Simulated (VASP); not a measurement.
## CsMg3: equilibrium volume by level of theory

It takes space group Pmm2 (No. 25, orthorhombic). Conventional cell: a = 3.753 Å, b = 4.901 Å, c = 8.435 Å, α = 90.00°, β = 90.00°, γ = 90.00°. Cs (site symmetry mm2) has 2 Cs at 3.75 Å and 6 Mg at 4.05 to 4.09 Å as nearest neighbours. Around Mg (site symmetry mm2) lie 6 Mg at 3.15 to 3.17 Å. Around Mg (site symmetry mm2) lie 4 Mg at 3.05 to 3.15 Å. Mg (site symmetry mm2) is surrounded by 6 Mg at 3.05 to 3.17 Å.

The cell comes from a database or a generator and needn't be the stable form of this composition.

```tsv
rung	level	program and potentials	cutoff (eV)	k mesh	smearing	equilibrium volume (Å³/atom)	notes
LDA	LDA	VASP, LDA PAW files Cs_sv, Mg, 600 eV	600	5 × 5 × 3	fermi-dirac 0.05	33.62	-
GGA	AM05	VASP, PBE PAW files Cs_sv, Mg, 600 eV	600	5 × 5 × 3	fermi-dirac 0.05	36.45	potentials made for PBE
GGA	BLYP	VASP, PBE PAW files Cs_sv, Mg, 600 eV	600	5 × 5 × 3	fermi-dirac 0.05	42.08	potentials made for PBE
GGA	PBE	VASP, PBE PAW files Cs_sv, Mg, 600 eV	600	5 × 5 × 3	fermi-dirac 0.05	37.89	-
GGA	PBEsol	VASP, PBE PAW files Cs_sv, Mg, 600 eV	600	5 × 5 × 3	fermi-dirac 0.05	35.96	potentials made for PBE
GGA	PW91	VASP, PBE PAW files Cs_sv, Mg, 600 eV	600	5 × 5 × 3	fermi-dirac 0.05	37.97	potentials made for PBE
GGA	RPBE	VASP, PBE PAW files Cs_sv, Mg, 600 eV	600	5 × 5 × 3	fermi-dirac 0.05	40.59	potentials made for PBE
GGA	revPBE	VASP, PBE PAW files Cs_sv, Mg, 600 eV	600	5 × 5 × 3	fermi-dirac 0.05	39.83	potentials made for PBE
non-local van der Waals functional	optB88-vdW	VASP, PBE PAW files Cs_sv, Mg, 600 eV	600	5 × 5 × 3	fermi-dirac 0.05	37.32	potentials made for PBE
non-local van der Waals functional	rev-vdW-DF2	VASP, PBE PAW files Cs_sv, Mg, 600 eV	600	5 × 5 × 3	fermi-dirac 0.05	36.80	potentials made for PBE
non-local van der Waals functional	vdW-DF-cx	VASP, PBE PAW files Cs_sv, Mg, 600 eV	600	5 × 5 × 3	fermi-dirac 0.05	36.43	potentials made for PBE
meta-GGA	SCAN	VASP, PBE PAW files Cs_sv, Mg, 600 eV	600	5 × 5 × 3	fermi-dirac 0.05	37.72	potentials made for PBE
meta-GGA	r2SCAN	VASP, PBE PAW files Cs_sv, Mg, 600 eV	600	5 × 5 × 3	fermi-dirac 0.05	37.86	potentials made for PBE
```

Task: relaxation of cell and atoms. All rows: no spin polarisation. Smearing widths are in eV. For a metal such meshes aren't converged. Meshes are those of the run's cell of 4 atoms unless a note names another. Relaxations start from the cell shown or near it and stop with a little pressure left. Runs on faulty files, with rough fits or with known faults for this quantity aren't shown. No row holds spin-orbit coupling.

By rung: LDA 33.62; GGA 35.96 to 42.08; non-local van der Waals functional 36.43 to 37.32; meta-GGA 37.72 to 37.86 (Å³/atom).

Cost: 13 timed runs behind this (inputs of 4 atoms) took 92 s to 16 min of wall time each (median 3.5 min), on one MPI rank of Intel Xeon 6975P-C (Granite Rapids). Among them: revPBE cell relaxation, 92 s; LDA cell relaxation, 2 min; PBEsol cell relaxation, 3 min; AM05 cell relaxation, 4.2 min; rev-vdW-DF2 cell relaxation, 14 min; optB88-vdW cell relaxation, 16 min. Launch command: `mpirun -np 1 vasp_std > vasp.out`. The times give a sense of scale, and aren't a controlled comparison. The hosts were shared, so the times are rough.
